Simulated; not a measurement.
Crystal: TaF3.

```
Ta F
1.0
     3.90120    0.00000    0.00000
     0.00000    3.90120    0.00000
     0.00000    0.00000    3.90120
Ta F
1 3
Direct
  0.00000 0.00000 0.00000
  0.00000 0.00000 0.50000
  0.00000 0.50000 0.00000
  0.50000 0.00000 0.00000
```

```yaml
Program: an electronic-structure code
Task: relaxation of cell and atoms
Functional: PBE
Potentials_or_basis: built-in PAW
Cutoff: "420 eV (not typed: the program's choice for these potentials)"
k_mesh: 7 × 7 × 7
Occupations: fermi-dirac, width 0.05 eV
Spin: no spin polarisation
Hubbard_terms: Ta d U = 1 eV
```

At the start: volume 14.84 Å³/atom.

Where does the relaxation end?

It ends after 10 steps and the volume is 17.62 Å³/atom (+18.7 %); space group Pm-3m (No. 221, to 0.05 Å).

Step by step:
```csv
step,energy change (eV),largest force (eV/Å),volume (Å³)
1,0.0000,0.0000,59.37
2,-0.6724,0.0000,67.98
3,-0.6768,0.0000,68.90
4,-0.6764,0.0000,69.07
5,-0.7663,0.0000,69.07
6,-0.7715,0.0000,70.21
7,-0.7708,0.0000,70.46
8,-0.7763,0.0000,70.46
9,-0.7762,0.0000,70.50
10,-0.7762,0.0000,70.50
```

Final structure:
```
Ta F
1.0
     4.13107    0.00000    0.00000
     0.00000    4.13107    0.00000
     0.00000    0.00000    4.13107
Ta F
1 3
Direct
  0.00000 0.00000 0.00000
  0.00000 0.00000 0.50000
  0.00000 0.50000 0.00000
  0.50000 0.00000 0.00000
```

Caveat: the volume moved by over 15 %; the plane-wave basis is chosen anew once the cell has moved, so the energies of steps on either side of that aren't comparable; the pressure holds a Pulay correction of +0.5 GPa for the finite cutoff; U without spin polarisation on a metal has little footing.

Timing: the PBE+U cell relaxation behind this (4 atoms in its input) took 16 s on 2 threads of Arm Neoverse V1, with a peak memory of 0.35 GiB. The command was `dft run input.yaml --threads 2 --pin off --max-ram 5632MiB --backend cpu --events-out ev --progress --plain --runs-dir out`. The host was shared with other jobs. The program was a development build.
